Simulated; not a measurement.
# CaSe (Fm-3m): notebook

The runs below take CaSe through band structure, single point, equation of state, with LDA.

Program: an electronic-structure code. These are calculated values, not measurements. Logs are shortened: lines on timing, memory, paths and dates and some standing lists are left out, and cuts for length are marked.

**What was measured.**

A printed reference work, monograph, original work of 1988 reports, for a bulk crystal of CaSe at 2 K: band gap 3.85 eV (indirect).

The runs below are set against these values where they give the same quantity.

## 1. The crystal as given

It takes space group Fm-3m (No. 225, cubic). Conventional cell: a = 5.912 Å, b = 5.912 Å, c = 5.912 Å, α = 90.00°, β = 90.00°, γ = 90.00°. Se (site symmetry m-3m) is surrounded by 6 Ca at 2.96 Å. Ca (site symmetry m-3m) has 6 Se at 2.96 Å as nearest neighbours.

## 2. Band structure, LDA

File input.yaml:

```yaml
crystal:
  lattice:
    - [0.0, 2.956, 2.956]
    - [2.956, 0.0, 2.956]
    - [2.956, 2.956, 0.0]
  atoms:
    - { symbol: Se, position: [0.5, 0.5, 0.5] }
    - { symbol: Ca, position: [0.0, 0.0, 0.0] }
hamiltonian:
  xc: lda
  pseudopotentials: { kind: paw }
kpoints:
  mp_grid: { grid: [8, 8, 8] }
  band_path:
    path:
      - [[0.0, 0.0, 0.0], [0.5, 0.0, 0.5], [0.5, 0.25, 0.75], [0.375, 0.375, 0.75], [0.0, 0.0, 0.0], [0.5, 0.5, 0.5], [0.625, 0.25, 0.625], [0.5, 0.25, 0.75], [0.5, 0.5, 0.5], [0.375, 0.375, 0.75]]
      - [[0.625, 0.25, 0.625], [0.5, 0.0, 0.5]]
    npoints: 14
scf:
  occupations: { method: fermi_dirac, width: 0.05 }
  n_extra_bands: 6
output:
  forces: true
  stress: true
  eigenvalues: true
  fatbands: true
```

Potentials or basis: built-in PAW.

Run with:

```sh
$ dft run input.yaml --threads 2 --pin off --max-ram 5632MiB --backend cpu --events-out ev --progress --plain --runs-dir out
```

Standard output:

```text
Warning: RAYON_NUM_THREADS=2 ignored (pool sized by the plan → 2); use --threads N
scf.n_extra_bands = 6 over 13 filled bands (N_el = 26.0): the run solves 19 bands
Engine: dft, x86_64-unknown-linux-gnu
Pseudopotentials: kind: paw
Pseudopotential: Se, paw, valence charge 16, recommended cutoff 420 eV (normal), Se.paw
Pseudopotential: Ca, paw, valence charge 10, recommended cutoff 420 eV (normal), Ca.paw
Functional definition: SPW92
  exchange = slater_x
  correlation = pw_c
Crystal: 2 atoms, lattice volume = 51.659 Å³
Basis set: ecut = 420 eV, 965 PW (Γ)
Bands: 19, of which v1, the nominal top of the filled ones, is band 13 counted from 1 (12 counted from 0)
Symmetry: 48 space group operations
Space group: Fm-3m (ITA 225), of the structure as read, at distance tolerance 3.7e-5 Å
k-points: 29 of 512
Non-local potential: Se, projectors of the file, l = 0: 2, l = 1: 2, l = 2: 3, l = 3: 1
Non-local potential: Ca, projectors of the file, l = 0: 3, l = 1: 2, l = 2: 2
PAW form: soft (Blöchl's): semilocal exchange-correlation on the pseudo side does not see the compensation charge
PAW frozen core: Se, regenerated for the run's functional, and the local potential with it (the file was generated under x = pbe(κ = 0.804, μ = 0.2195149727645171), c = pbe(β = 0.06672455060314922))
PAW frozen core: Ca, regenerated for the run's functional, and the local potential with it (the file was generated under x = pbe(κ = 0.804, μ = 0.2195149727645171), c = pbe(β = 0.06672455060314922))
PAW one-centre angular grid: Se, 590 points (default); XC on 64 Gauss nodes
PAW one-centre angular grid: Ca, 110 points (default); XC on 64 Gauss nodes
Initial density: superposition of atomic densities (neutral atoms: chi_scale 0, normalization atom), corrected by the library's trained network
Initial wavefunctions: pseudopotential atomic-orbital guess
Functional: x = slater, c = lda
SCF iter   1: F=—  HF=-7160.061392 eV  |F-HF|=—  |Δ(HF+E_count)|=         —  Δρ=4.74e-3  dr2=6.11e-3  ethr=1.77e-3  ⟨swp⟩=7.3  Hψ=3226  notcnv=0  defer=2
preconditioner: auto → none  [insulator: Δε(μ)=1.859 eV  Ē_g=9.362 eV  σ=0.050 eV  W_gap=1.00  n_scr=14 (ndim 8)  ℏωp=14.6 eV  f_vac=0.000  D(μ)=0.00/eV (n_scr^D=0)  ε∞_Penn≈3.4]
SCF iter   2: F=—  HF=-7160.060102 eV  |F-HF|=—  |Δ(HF+E_count)|=   1.29e-3  Δρ=2.25e-3  dr2=1.32e-3  ethr=2.35e-5  ⟨swp⟩=2.9  Hψ=1137  notcnv=0  defer=38
SCF iter   3: F=—  HF=-7160.060040 eV  |F-HF|=—  |Δ(HF+E_count)|=   6.14e-5  Δρ=6.66e-4  dr2=2.78e-4  ethr=5.07e-6  ⟨swp⟩=2.0  Hψ=600  notcnv=0  defer=38
SCF iter   4: F=—  HF=-7160.059938 eV  |F-HF|=—  |Δ(HF+E_count)|=   1.03e-4  Δρ=1.41e-4  dr2=4.48e-6  ethr=1.07e-6  ⟨swp⟩=2.7  Hψ=830  notcnv=0  defer=38
SCF iter   5: F=—  HF=-7160.059937 eV  |F-HF|=—  |Δ(HF+E_count)|=   9.55e-7  Δρ=1.73e-5  dr2=8.44e-8  ethr=1.72e-8  ⟨swp⟩=2.0  Hψ=872  notcnv=0  defer=38
SCF iter   6: F=-7160.059937 eV  HF=-7160.059937 eV  |F-HF|=4.84e-9  |Δ(HF+E_count)|=   2.43e-8  Δρ=4.56e-6  dr2=7.17e-9  ethr=3.25e-10  ⟨swp⟩=5.4  Hψ=2648  notcnv=0
SCF 1 converged in 6 iterations: F = -7160.059937 eV  dr2 = 7.17e-9
NSCF: frozen V_eff on 142 k-points
SCF converged after 6 iterations
Free energy (F): -7160.059937 eV
Harris-Foulkes:  -7160.059937 eV  (|F-HF|=4.84e-9)
Internal energy: -7160.059937 eV  (E = F + TS)
E sigma→0 (E₀):  -7160.059937 eV
Fermi energy:    7.765890 eV
--- Per-component energies (eV) ---
  E_band       = -518.368425
  E_kinetic    = 398.233931
  E_local      = -3212.820891  (includes V_loc(G=0)·N_el)
  E_nonlocal   = -523.249765
  E_hartree    = 1470.609825
  E_xc         = -240.281709
  E_vxc        = -270.429082  (∫ρ·V_xc dr)
  E_paw        = -2642.616899  (= ΣΔE_a)
  E_vpaw       = 148.675041  (= ΣTr[D̂ρ^β])
  E_aug_tail   = -0.000603  (compensation charges beyond the density's cutoff)
  E_ewald      = -2412.434353
  E_core_change = 2.500528  (= ΣΔE_core)
  E_smearing   = -0.000000  (= −TS)
  E_closure    = -0.000000  (closes the sum)
  Σ components = -7160.059937   (vs F -7160.059937, Δ=0.00e0)
--- Forces (eV/Å), atoms counted from 1 ---
  atom   1  Se    -0.00000000     0.00000000     0.00000000
  atom   2  Ca    -0.00000000     0.00000000     0.00000000
  max |Σ_I F_I| component: 3.94e-30 eV/Å
--- Stress (GPa, compression-positive) ---
       -3.122274      -0.000000      -0.000000
        0.000000      -3.122274       0.000000
       -0.000000       0.000000      -3.122274
  P = ⅓ Tr σ = -3.1223 GPa (-31.223 kbar)
--- Band table (eV; the first three rows and the last of 29) ---
  k-point 0: bands = ["-39.2595", "-39.2595", "-39.2540", "-39.2540", "-39.2540", "-32.5406", "-13.7761", "-13.7761", "-13.7761", "-5.0458", "6.8274", "6.8274", "6.8274", "9.9220", "10.3837", "10.3837", "10.3837", "10.9921", "10.9921"]
  k-point 1: bands = ["-39.2595", "-39.2595", "-39.2540", "-39.2540", "-39.2540", "-32.5395", "-13.7944", "-13.7772", "-13.7772", "-4.9523", "6.0281", "6.5798", "6.5798", "10.2575", "10.5971", "10.5971", "10.9641", "11.4039", "11.4039"]
  k-point 2: bands = ["-39.2595", "-39.2595", "-39.2539", "-39.2539", "-39.2539", "-32.5369", "-13.8378", "-13.7801", "-13.7801", "-4.7154", "4.7722", "6.1087", "6.1087", "10.3889", "11.1157", "11.1157", "12.3926", "12.4052", "12.4052"]
  k-point 28: bands = ["-39.2597", "-39.2595", "-39.2539", "-39.2539", "-39.2538", "-32.5306", "-13.8373", "-13.8373", "-13.8181", "-4.3793", "4.8188", "4.8188", "5.1179", "11.0898", "11.0898", "11.9326", "12.4400", "12.7293", "15.3145"]
```

fatbands.tsv:

```text
# ik	k_distance	band	e_minus_ef	se0_l0_4S	se0_l1_4P	se0_l2_3D	ca1_l0_3S	ca1_l0_4S	ca1_l1_3P
# fermi_ev = 7.765890
# lock_threshold_ev = 1e-12
# [0, 0, 0] at k_distance = 0.000000
# [0.5, 0, 0.5] at k_distance = 1.062785
# [0.5, 0.25, 0.75] at k_distance = 1.594178
# [0.375, 0.375, 0.75] at k_distance = 1.969929
# [0, 0, 0] at k_distance = 3.097183
# [0.5, 0.5, 0.5] at k_distance = 4.017582
# [0.625, 0.25, 0.625] at k_distance = 4.668402
# [0.5, 0.25, 0.75] at k_distance = 5.044153
# [0.5, 0.5, 0.5] at k_distance = 5.795656
# [0.375, 0.375, 0.75] at k_distance = 6.446476
# [0.625, 0.25, 0.625] at k_distance = 6.446476
# [0.5, 0, 0.5] at k_distance = 6.822227
# jumps = 127
# n_points = 142
0	0.000000	0	-47.025399	0.000000	0.000000	0.999989	0.000000	0.000000	0.000000
0	0.000000	1	-47.025399	0.000000	0.000000	0.999989	0.000000	0.000000	0.000000
0	0.000000	2	-47.019859	0.000000	0.000000	0.999992	0.000000	0.000000	0.000000
0	0.000000	3	-47.019859	0.000000	0.000000	0.999992	0.000000	0.000000	0.000000
0	0.000000	4	-47.019859	0.000000	0.000000	0.999992	0.000000	0.000000	0.000000
0	0.000000	5	-40.306502	0.000280	0.000000	0.000000	0.985741	0.013938	0.000000
[... 2520 lines left out ...]
132	6.580673	17	4.834210	0.000000	0.006687	0.000000	0.000000	0.000000	0.000147
132	6.580673	18	4.946202	0.013827	0.012914	0.000002	0.000667	0.079022	0.000136
133	6.607512	0	-47.025599	0.00
```

It took 1.8 s on 2 threads of Intel Xeon 6975P-C (Granite Rapids), shared host; peak memory 0.36 GiB.

Results:

```
Free energy             : -7160.0599 eV
Pressure                : -3.1 GPa
Band gap on the k mesh  : 1.88 eV, indirect (least direct gap 2.82 eV)
Band gap along the path : 1.88 eV, indirect (least direct gap 2.82 eV)
```

Levels at the corners of the path, in eV from the valence-band top:
| point | band 10 | band 11 | band 12 | band 13 | band 14 | band 15 | band 16 | band 17 |
| --- | --- | --- | --- | --- | --- | --- | --- | --- |
| Γ | -11.87 | 0.00 | 0.00 | 0.00 | 3.09 | 3.56 | 3.56 | 3.56 |
| X | -11.30 | -2.55 | -0.94 | -0.94 | 1.88 | 4.85 | 4.94 | 5.90 |
| W | -11.21 | -2.01 | -2.01 | -1.71 | 4.26 | 4.26 | 5.11 | 5.61 |
| K | -11.22 | -2.28 | -2.09 | -1.13 | 3.13 | 5.54 | 5.57 | 5.58 |
| Γ | -11.87 | 0.00 | 0.00 | 0.00 | 3.09 | 3.56 | 3.56 | 3.56 |
| L | -11.17 | -3.34 | -1.22 | -1.22 | 4.37 | 5.33 | 5.35 | 5.35 |
| U | -11.22 | -2.28 | -2.09 | -1.13 | 3.13 | 5.54 | 5.57 | 5.58 |
| W | -11.21 | -2.01 | -2.01 | -1.71 | 4.26 | 4.26 | 5.11 | 5.61 |
| L | -11.17 | -3.34 | -1.22 | -1.22 | 4.37 | 5.33 | 5.35 | 5.35 |
| K | -11.22 | -2.28 | -2.09 | -1.13 | 3.13 | 5.54 | 5.57 | 5.58 |
| U | -11.22 | -2.28 | -2.09 | -1.13 | 3.13 | 5.54 | 5.57 | 5.58 |
| X | -11.30 | -2.55 | -0.94 | -0.94 | 1.88 | 4.85 | 4.94 | 5.90 |

Caveat: the PAW data sets come from PBE, with cores solved anew for the run's functional, which leaves a small shift of forces and pressure.

## 3. Single point, LDA, 24.28 Å³/atom (volume scaled by 0.94)

File input.yaml:

```yaml
crystal:
  lattice:
    - [0.0, 2.8956565374, 2.8956565374]
    - [2.8956565374, 0.0, 2.8956565374]
    - [2.8956565374, 2.8956565374, 0.0]
  atoms:
    - { symbol: Se, position: [0.5, 0.5, 0.5] }
    - { symbol: Ca, position: [0.0, 0.0, 0.0] }
hamiltonian:
  xc: lda
  pseudopotentials: { kind: paw }
kpoints:
  mp_grid: { grid: [8, 8, 8] }
scf:
  occupations: { method: fermi_dirac, width: 0.05 }
output:
  forces: true
  stress: true
  eigenvalues: true
```

Potentials or basis: built-in PAW.

Run with:

```sh
$ dft run input.yaml --threads 2 --pin off --max-ram 5632MiB --backend cpu --events-out ev --progress --plain --runs-dir out
```

Run time: 0.53 s. Hardware: 2 threads of Intel Xeon 6975P-C (Granite Rapids), shared host; peak memory 0.35 GiB.

Results (log left out):

| Quantity | Value |
| --- | --- |
| Free energy | -7160.0919 eV |
| Pressure | 0.0 GPa |
| Band gap on the k mesh | 1.72 eV, indirect (least direct gap 2.72 eV) |

Caveat: the PAW data sets come from PBE, with cores solved anew for the run's functional, which leaves a small shift of forces and pressure.

## 4. Single point, LDA, 24.80 Å³/atom (volume scaled by 0.96)

Changes to input.yaml since step 3:

```diff
@@ -2,5 +2,5 @@
   lattice:
-    - [0.0, 2.8956565374, 2.8956565374]
-    - [2.8956565374, 0.0, 2.8956565374]
-    - [2.8956565374, 2.8956565374, 0.0]
+    - [0.0, 2.9160491567, 2.9160491567]
+    - [2.9160491567, 0.0, 2.9160491567]
+    - [2.9160491567, 2.9160491567, 0.0]
   atoms:
@@ -19 +19,5 @@
   eigenvalues: true
+  write_density: true
+  write_potential: true
+  elf: true
+  volumetric_format: npy
```

Run with:

```sh
$ dft run input.yaml --threads 2 --pin off --max-ram 5632MiB --backend cpu --events-out ev --progress --plain --runs-dir out
```

Run time: 0.63 s. Hardware: 2 threads of Intel Xeon 6975P-C (Granite Rapids), shared host; peak memory 0.35 GiB.

It converged, with:

```yaml
Free_energy: -7160.0880 eV
Pressure: -1.2 GPa
Band_gap_on_the_k_mesh: 1.77 eV, indirect (least direct gap 2.75 eV)
```

Caveat: the PAW data sets come from PBE, with cores solved anew for the run's functional, which leaves a small shift of forces and pressure.

## 5. Single point, LDA, 25.31 Å³/atom (volume scaled by 0.98)

File input.yaml:

```yaml
crystal:
  lattice:
    - [0.0, 2.936160476, 2.936160476]
    - [2.936160476, 0.0, 2.936160476]
    - [2.936160476, 2.936160476, 0.0]
  atoms:
    - { symbol: Se, position: [0.5, 0.5, 0.5] }
    - { symbol: Ca, position: [0.0, 0.0, 0.0] }
hamiltonian:
  xc: lda
  pseudopotentials: { kind: paw }
kpoints:
  mp_grid: { grid: [8, 8, 8] }
scf:
  occupations: { method: fermi_dirac, width: 0.05 }
output:
  forces: true
  stress: true
  eigenvalues: true
```

Run with:

```sh
$ dft run input.yaml --threads 2 --pin off --max-ram 5632MiB --backend cpu --events-out ev --progress --plain --runs-dir out
```

It took 0.52 s on 2 threads of Intel Xeon 6975P-C (Granite Rapids), shared host; peak memory 0.34 GiB.

The run converged. Its results:

- Free energy: -7160.0771 eV
- Pressure: -2.2 GPa
- Band gap on the k mesh: 1.83 eV, indirect (least direct gap 2.79 eV)

Caveat: the PAW data sets come from PBE, with cores solved anew for the run's functional, which leaves a small shift of forces and pressure.

## 6. Single point, LDA, 25.83 Å³/atom

Changes to input.yaml since step 5:

```diff
@@ -2,5 +2,5 @@
   lattice:
-    - [0.0, 2.936160476, 2.936160476]
-    - [2.936160476, 0.0, 2.936160476]
-    - [2.936160476, 2.936160476, 0.0]
+    - [0.0, 2.956, 2.956]
+    - [2.956, 0.0, 2.956]
+    - [2.956, 2.956, 0.0]
   atoms:
```

Potentials or basis: built-in PAW.

Run with:

```sh
$ dft run input.yaml --threads 2 --pin off --max-ram 5632MiB --backend cpu --events-out ev --progress --plain --runs-dir out
```

It took 0.5 s on 2 threads of Intel Xeon 6975P-C (Granite Rapids), shared host; peak memory 0.34 GiB.

Results (log left out):

| Property | Result |
| --- | --- |
| Free energy | -7160.0599 eV |
| Pressure | -3.1 GPa |
| Band gap on the k mesh | 1.88 eV, indirect (least direct gap 2.82 eV) |

Caveat: the PAW data sets come from PBE, with cores solved anew for the run's functional, which leaves a small shift of forces and pressure.

## 7. Single point, LDA, 26.35 Å³/atom (volume scaled by 1.02)

Changes to input.yaml since step 6:

```diff
@@ -2,5 +2,5 @@
   lattice:
-    - [0.0, 2.956, 2.956]
-    - [2.956, 0.0, 2.956]
-    - [2.956, 2.956, 0.0]
+    - [0.0, 2.9755767295, 2.9755767295]
+    - [2.9755767295, 0.0, 2.9755767295]
+    - [2.9755767295, 2.9755767295, 0.0]
   atoms:
@@ -19 +19,5 @@
   eigenvalues: true
+  write_density: true
+  write_potential: true
+  elf: true
+  volumetric_format: npy
```

Run with:

```sh
$ dft run input.yaml --threads 2 --pin off --max-ram 5632MiB --backend cpu --events-out ev --progress --plain --runs-dir out
```

Run time: 0.66 s. Hardware: 2 threads of Intel Xeon 6975P-C (Granite Rapids), shared host; peak memory 0.36 GiB.

Results (log left out):

* Free energy: -7160.0371 eV
* Pressure: -4.0 GPa
* Band gap on the k mesh: 1.92 eV, indirect (least direct gap 2.85 eV)

Caveat: the PAW data sets come from PBE, with cores solved anew for the run's functional, which leaves a small shift of forces and pressure.

## 8. Single point, LDA, 26.86 Å³/atom (volume scaled by 1.04)

File input.yaml:

```yaml
crystal:
  lattice:
    - [0.0, 2.9948991977, 2.9948991977]
    - [2.9948991977, 0.0, 2.9948991977]
    - [2.9948991977, 2.9948991977, 0.0]
  atoms:
    - { symbol: Se, position: [0.5, 0.5, 0.5] }
    - { symbol: Ca, position: [0.0, 0.0, 0.0] }
hamiltonian:
  xc: lda
  pseudopotentials: { kind: paw }
kpoints:
  mp_grid: { grid: [8, 8, 8] }
scf:
  occupations: { method: fermi_dirac, width: 0.05 }
output:
  forces: true
  stress: true
  eigenvalues: true
```

Run with:

```sh
$ dft run input.yaml --threads 2 --pin off --max-ram 5632MiB --backend cpu --events-out ev --progress --plain --runs-dir out
```

It took 0.56 s on 2 threads of Intel Xeon 6975P-C (Granite Rapids), shared host; peak memory 0.36 GiB.

The run converged. Its results:

- Free energy: -7160.0091 eV
- Pressure: -4.7 GPa
- Band gap on the k mesh: 1.96 eV, indirect (least direct gap 2.87 eV)

Caveat: the PAW data sets come from PBE, with cores solved anew for the run's functional, which leaves a small shift of forces and pressure.

## 9. Single point, LDA, 27.38 Å³/atom (volume scaled by 1.06)

Changes to input.yaml since step 8:

```diff
@@ -2,5 +2,5 @@
   lattice:
-    - [0.0, 2.9948991977, 2.9948991977]
-    - [2.9948991977, 0.0, 2.9948991977]
-    - [2.9948991977, 2.9948991977, 0.0]
+    - [0.0, 3.0139755031, 3.0139755031]
+    - [3.0139755031, 0.0, 3.0139755031]
+    - [3.0139755031, 3.0139755031, 0.0]
   atoms:
@@ -19 +19,5 @@
   eigenvalues: true
+  write_density: true
+  write_potential: true
+  elf: true
+  volumetric_format: npy
```

Potentials or basis: built-in PAW.

Run with:

```sh
$ dft run input.yaml --threads 2 --pin off --max-ram 5632MiB --backend cpu --events-out ev --progress --plain --runs-dir out
```

Run time: 0.64 s. Hardware: 2 threads of Intel Xeon 6975P-C (Granite Rapids), shared host; peak memory 0.36 GiB.

The run converged. Its results:

- Free energy: -7159.9767 eV
- Pressure: -5.4 GPa
- Band gap on the k mesh: 2.00 eV, indirect (least direct gap 2.79 eV)

Caveat: the PAW data sets come from PBE, with cores solved anew for the run's functional, which leaves a small shift of forces and pressure.

## 10. Equation of state, LDA

No new run: the results of the series are fitted here.

Results:

| Quantity | Value |
| --- | --- |
| Equilibrium volume | 24.28 Å³/atom (rough: see the caveat) |
| Bulk modulus | 57 GPa (rough) |

Energy against volume, from the lowest point:
```
volume (Å³/atom)  energy (meV/atom)
          24.280               0.00
          24.796               1.92
          25.313               7.36
          25.829              15.96
          26.346              27.39
          26.863              41.36
          27.379              57.60
```

Caveat: the minimum lies near or beyond the end of the volumes run.

## 11. Against experiment

Step 2. Measured gap of CaSe: 3.85 eV (indirect; 2 K; a printed reference work, monograph, original work of 1988). This calculation gives 1.88 eV (-1.97 eV). So large a miss can be the level of theory's own, or it may mean another phase, state or a wrong row. Spin-orbit coupling on Se is left out. The value is that of LDA, without temperature or zero-point motion. Semilocal functionals fall short of measured gaps as a rule.
